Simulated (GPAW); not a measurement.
# Zn (Fm-3m) in GPAW: equation of state with r2SCAN

Aim: the equation of state of Zn with r2SCAN.

Everything below comes from runs of GPAW 26.7.0. Logs are shortened: lines on timing, memory, paths and dates and some standing lists are left out, and cuts for length are marked. The log counts tension as positive stress, the text compression.

## 1. The structure

It takes space group Fm-3m (No. 225, cubic). Conventional cell: a = 3.930 Å, b = 3.930 Å, c = 3.930 Å, α = 90.00°, β = 90.00°, γ = 90.00°. Around Zn (site symmetry m-3m) lie 12 Zn at 2.78 Å.

This isn't the form of Zn at room conditions, which is hcp.

## 2. Equation of state, r2SCAN

The input, run.py:

```python
from ase import Atoms
from ase.eos import EquationOfState
from ase.io import Trajectory
from ase.units import GPa
from gpaw import GPAW, PW

atoms = Atoms(['Zn'],
              cell=[[0.0, 1.964776, 1.964776],
                    [1.964776, 0.0, 1.964776],
                    [1.964776, 1.964776, 0.0]],
              scaled_positions=[[0.0, 0.0, 0.0]],
              pbc=True)

traj = Trajectory('eos.traj', 'w')
volumes, energies = [], []
for x in [0.94, 0.96, 0.98, 1.0, 1.02, 1.04, 1.06]:
    a = atoms.copy()
    a.set_cell(atoms.cell * x**(1 / 3), scale_atoms=True)
    calc = GPAW(mode=PW(600),
                xc='MGGA_X_R2SCAN+MGGA_C_R2SCAN',
                kpts={'size': (12, 12, 12), 'gamma': True},
                occupations={'name': 'fermi-dirac', 'width': 0.05},
                nbands=13,
                convergence={'density': 1e-05, 'energy': 1e-05},
                maxiter=150,
                txt=f'eos-{x:.2f}.txt')
    a.calc = calc
    energies.append(a.get_potential_energy(force_consistent=True))
    volumes.append(a.get_volume())
    p = -a.get_stress()[:3].mean() / GPa
    calc.write(f'eos-{x:.2f}.gpw')
    traj.write(a)
    print(f'{x:.2f} {volumes[-1]:10.4f} A^3 {energies[-1]:14.6f} eV {p:9.3f} GPa', flush=True)

v0, e0, B = EquationOfState(volumes, energies, eos='birchmurnaghan').fit()
print(f'V0 = {v0:.4f} A^3, E0 = {e0:.6f} eV, B0 = {B / GPa:.2f} GPa')
```

Potentials or basis: GPAW PAW data sets (gpaw-data 1.2.1), pw.

Command:

```
> OMP_NUM_THREADS=1 python run.py
```

Log:

```text
__  _  _
 | _ |_)|_||  |
 |__||  | ||/\| - 26.7.0

Input parameters:
  mode=PW(ecut=600.0),
  convergence={'density': 1e-05, 'energy': 1e-05},
  kpts=MonkhorstPack(size=(12, 12, 12), gamma=True),
  maxiter=150,
  nbands=13,
  occupations=Occupations(name='fermi-dirac', width=0.05),
  xc=XC(name='MGGA_X_R2SCAN+MGGA_C_R2SCAN')

Diagonalizing LCAO Hamiltonian
Converting LCAO to pw mode

       Zn

Atoms  # Å, Bohr magnetons
|   | symbol |        x |        y |        z |    initial magnetic moments |
|---|--------|----------|----------|----------|-----------------------------|
| 0 |     Zn | 0.000000 | 0.000000 | 0.000000 | ( 0.0000,  0.0000,  0.0000) |

Unit cell  # Å
| periodic |        x |        y |        z |  lengths |    angles |
|----------|----------|----------|----------|----------|-----------|
|      yes | 0.000000 | 1.924667 | 1.924667 | 2.721891 | 60.000000 |
|      yes | 1.924667 | 0.000000 | 1.924667 | 2.721891 | 60.000000 |
|      yes | 1.924667 | 1.924667 | 0.000000 | 2.721891 | 60.000000 |

Number of symmetries: 48
Symmetry operations  # r_c * U_cc + t_c -> r_c
|    | kind |            matrix            |
|----|------|------------------------------|
|  0 |  σ   |  1, 0, 0,  1, 0,-1,  1,-1, 0 |
|  1 |  C2  |  1, 0, 0,  1,-1, 0,  1, 0,-1 |
|  2 |  E   |  1, 0, 0,  0, 1, 0,  0, 0, 1 |
|  3 |  σ   |  1, 0, 0,  0, 0, 1,  0, 1, 0 |
|  4 |  C4  |  1, 0,-1,  1, 0, 0,  1,-1, 0 |
|  5 |  S6  |  1, 0,-1,  1,-1, 0,  1, 0, 0 |
|  6 |  σ   |  1, 0,-1,  0, 1,-1,  0, 0,-1 |
|  7 |  C3  |  1, 0,-1,  0, 0,-1,  0, 1,-1 |
|  8 |  S6  |  1,-1, 0,  1, 0, 0,  1, 0,-1 |
|  9 |  C4  |  1,-1, 0,  1, 0,-1,  1, 0, 0 |
| 10 |  C3  |  1,-1, 0,  0,-1, 1,  0,-1, 0 |
| 11 |  σ   |  1,-1, 0,  0,-1, 0,  0,-1, 1 |
| 12 |  σ   |  0, 1, 0,  1, 0, 0,  0, 0, 1 |
| 13 |  C4  |  0, 1, 0,  0, 1,-1, -1, 1, 0 |
| 14 |  C3  |  0, 1, 0,  0, 0, 1,  1, 0, 0 |
| 15 |  S6  |  0, 1, 0, -1, 1, 0,  0, 1,-1 |
| 16 |  C2  |  0, 1,-1,  1, 0,-1,  0, 0,-1 |
| 17 |  σ   |  0, 1,-1,  0, 1, 0, -1, 1, 0 |
| 18 |  S4  |  0, 1,-1,  0, 0,-1,  1, 0,-1 |
| 19 |  C4  |  0, 1,-1, -1, 1, 0,  0, 1, 0 |
| 20 |  C3  |  0, 0, 1,  1, 0, 0,  0, 1, 0 |
| 21 |  σ   |  0, 0, 1,  0, 1, 0,  1, 0, 0 |
| 22 |  S6  |  0, 0, 1,  0,-1, 1, -1, 0, 1 |
| 23 |  C4  |  0, 0, 1, -1, 0, 1,  0,-1, 1 |
| 24 |  S4  |  0, 0,-1,  1, 0,-1,  0, 1,-1 |
| 25 |  C3  |  0, 0,-1,  0, 1,-1,  1, 0,-1 |
| 26 |  C2  |  0, 0,-1,  0,-1, 0, -1, 0, 0 |
| 27 |  S6  |  0, 0,-1, -1, 0, 0,  0,-1, 0 |
| 28 |  S4  |  0,-1, 1,  1,-1, 0,  0,-1, 0 |
| 29 |  C4  |  0,-1, 1,  0, 0, 1, -1, 0, 1 |
| 30 |  C2  |  0,-1, 1,  0,-1, 0,  1,-1, 0 |
| 31 |  σ   |  0,-1, 1, -1, 0, 1,  0, 0, 1 |
| 32 |  C3  |  0,-1, 0,  1,-1, 0,  0,-1, 1 |
| 33 |  S6  |  0,-1, 0,  0, 0,-1, -1, 0, 0 |
| 34 |  S4  |  0,-1, 0,  0,-1, 1,  1,-1, 0 |
| 35 |  C2  |  0,-1, 0, -1, 0, 0,  0, 0,-1 |
| 36 |  C2  | -1, 1, 0,  0, 1, 0,  0, 1,-1 |
| 37 |  S6  | -1, 1, 0,  0, 1,-1,  0, 1, 0 |
| 38 |  S4  | -1, 1, 0, -1, 0, 1, -1, 0, 0 |
| 39 |  C3  | -1, 1, 0, -1, 0, 0, -1, 0, 1 |
| 40 |  S6  | -1, 0, 1,  0, 0, 1,  0,-1, 1 |
| 41 |  C2  | -1, 0, 1,  0,-1, 1,  0, 0, 1 |
| 42 |  C3  | -1, 0, 1, -1, 1, 0, -1, 0, 0 |
| 43 |  S4  | -1, 0, 1, -1, 0, 0, -1, 1, 0 |
| 44 |  C2  | -1, 0, 0,  0, 0,-1,  0,-1, 0 |
| 45 |  i   | -1, 0, 0,  0,-1, 0,  0, 0,-1 |
| 46 |  σ   | -1, 0, 0, -1, 1, 0, -1, 0, 1 |
| 47 |  C2  | -1, 0, 0, -1, 0, 1, -1, 1, 0 |

BZ-sampling:
  Number of BZ points: 1728
  Number of IBZ points: 72

  Monkhorst-Pack size: [12, 12, 12]
  Monkhorst-Pack shift: [0.041666666666666664, 0.041666666666666664, 0.041666666666666664]

K-points  # in reciprocal-cell coordinates
|     |                                coordinates |     weight |
|-----|--------------------------------------------|------------|
|   0 | ( -0.00000000,  -0.00000000,  -0.00000000) | 0.00057870 |
|   1 | (  0.08333333,   0.08333333,  -0.00000000) | 0.00347222 |
|   2 | (  0.08333333,   0.08333333,   0.08333333) | 0.00462963 |
|   3 | (  0.16666667,   0.08333333,   0.08333333) | 0.00694444 |
|   4 | (  0.16666667,   0.16666667,  -0.00000000) | 0.00347222 |
|   5 | (  0.16666667,   0.16666667,   0.08333333) | 0.01388889 |
|   6 | (  0.16666667,   0.16666667,   0.16666667) | 0.00462963 |
|   7 | (  0.25000000,   0.16666667,   0.08333333) | 0.01388889 |
|   8 | (  0.25000000,   0.16666667,   0.16666667) | 0.01388889 |
|   9 | (  0.25000000,   0.25000000,  -0.00000000) | 0.00347222 |
| ... |                                            |            |
|  71 | (  0.50000000,   0.50000000,   0.50000000) | 0.00231481 |

Plane wave coefficients: 531
Cutoff: 600.0 eV

Spin-components: 1 (collinear spins)
Bands:           13
Projectors:      6
Spin-degeneracy: 2
Datatype:        complex128

Parallelization:
  kpt:    1
  domain: 1
  band:   1

Density:
  Valence electrons: 12.0
  Components: 1
  Grid points: [16 16 16]
  Charge: 0.0  # |e|

Potential:
  Grid points: [16 16 16]

species:
  Zn:
    name:    Zinc
    Z:       30.0
    valence: 12
    core:    18
    charge:  0.0  # [|e|]
    compensation charges:
      type: gauss
      rc: 0.37  # [Å]
      lmax: 2
    cutoffs:
      filter: 2.14  # [Å]
      core: 2.28  # [Å]
    projectors
    | kind |    occ | energy [eV] | rcut [Å] |
    |------|--------|-------------|----------|
    |   4s |  2.000 |      -5.977 |    1.286 |
    |   4p |  0.000 |      -1.117 |    1.270 |
    |   3d | 10.000 |     -10.142 |    1.180 |
    |    s |        |      21.234 |    1.286 |
    |    p |        |      26.095 |    1.270 |
    |    d |        |      17.070 |    1.180 |

    Using partial waves for Zn as LCAO basis

Reference energy: -48861.326653  # eV

eigensolver:
  PPCG
  Converge bands: occupied
  niter=2

density mixing:
  MSR1-Mixer
  Pratt-step length: 0.05
  Maximum mixing coefficient: 0.75
  Old densities: 10
  SVD Regularization: 0.005
  Good broyden scale: 1.0
  Trust region scale: 1.0
  Backstep threshold: 4.0
  History deletion threshold: 6.0
  Fourier metric: weight=20.0, sigma=0.015

occupation numbers:
  Fermi-Dirac:
    width: 0.0500  # eV

poisson solver:
  ecut: 4800.0  # eV

xc functional:
  name: MGGA_X_R2SCAN+MGGA_C_R2SCAN with 2 nearest neighbor stencil

convergence criteria:
[... 6 lines left out ...]
|iter     | |      energy | eigst |  dens |
|---------|-|-------------|-------|-------|
|iter:   1| |   -8.432845 | -0.02 |       |
|iter:   2| |   -7.759038 | -1.05 | -1.51 |
|iter:   3| |   -7.790051 | -2.07 | -1.54 |
|iter:   4| |   -7.809275 | -2.27 | -1.73 |
|iter:   5| |   -7.816547 | -2.46 | -2.04 |
|iter:   6| |   -7.816847 | -3.67 | -2.44 |
|iter:   7| |   -7.817075 | -4.58 | -3.02 |
|iter:   8| |   -7.817082 | -5.62 | -3.46 |
|iter:   9| |   -7.817080c| -6.12 | -3.94 |
|iter:  10| |   -7.817080c| -7.03 | -4.18 |
|iter:  11| |   -7.817080c| -8.63c| -4.62 |
|iter:  12| |   -7.817080c| -8.51c| -4.79 |
|iter:  13| |   -7.817080c| -7.46c| -5.60c|

Converged in 13 steps
Energy contributions relative to reference atoms: (reference = -48861.326653)

Energy contributions:
  Kinetic:           9.962919
  Coulomb:          -7.038428
  Zero:             -0.044255
  External:          0.000000
  Xc:              -10.696188
  Entropy:          -0.002254
  Spinorbit:         0.000000
  ----------------------------
  Free energy:      -7.818208
  Extrapolated:     -7.817080

dipole moment: (-7.339399, -7.339399, -7.339399)  # |e|*Ang

Fermi level: 7.175
Eigenvalues  # (at kpt = [-0.000, -0.000, -0.000])
| band index |      eig [eV] | occ [0-2] |
|------------|---------------|-----------|
|          0 |        -4.158 |     2.000 |
|          1 |        -0.858 |     2.000 |
|          2 |        -0.858 |     2.000 |
|          3 |        -0.858 |     2.000 |
|          4 |        -0.423 |     2.000 |
|          5 |        -0.423 |     2.000 |
|          6 |        27.286 |     0.000 |
|          7 |        27.436 |     0.000 |
|          8 |        27.436 |     0.000 |
|          9 |        27.436 |     0.000 |
|         10 |        29.675 |     0.000 |
|         11 |        29.675 |     0.000 |
|         12 |        29.675 |     0.000 |

No gap
No difference between direct/indirect transitions

Stress tensor  # eV/Ang^3
|         x |         y |         z |
|-----------|-----------|-----------|
| -0.002716 |  0.000000 | -0.000000 |
|  0.000000 | -0.002716 | -0.000000 |
| -0.000000 | -0.000000 | -0.002716 |

# Writing to eos-0.94.gpw (mode='')
```

Run time: 3.3 min. Hardware: 1 thread of Arm Neoverse V2, shared host; peak memory 0.54 GiB.

What came out:

```
Equilibrium volume : 14.34 Å³/atom (rough: see the caveat)
Bulk modulus       : 87 GPa (rough)
```

Energy against volume, from the lowest point:
```
volume (Å³/atom)  energy (meV/atom)
          14.259               0.00
          14.563               0.84
          14.866               4.83
          15.169              11.57
          15.473              20.74
          15.776              32.02
          16.080              45.12
```

Caveat: the PAW data sets were made with another functional, which shifts forces and pressure a little.
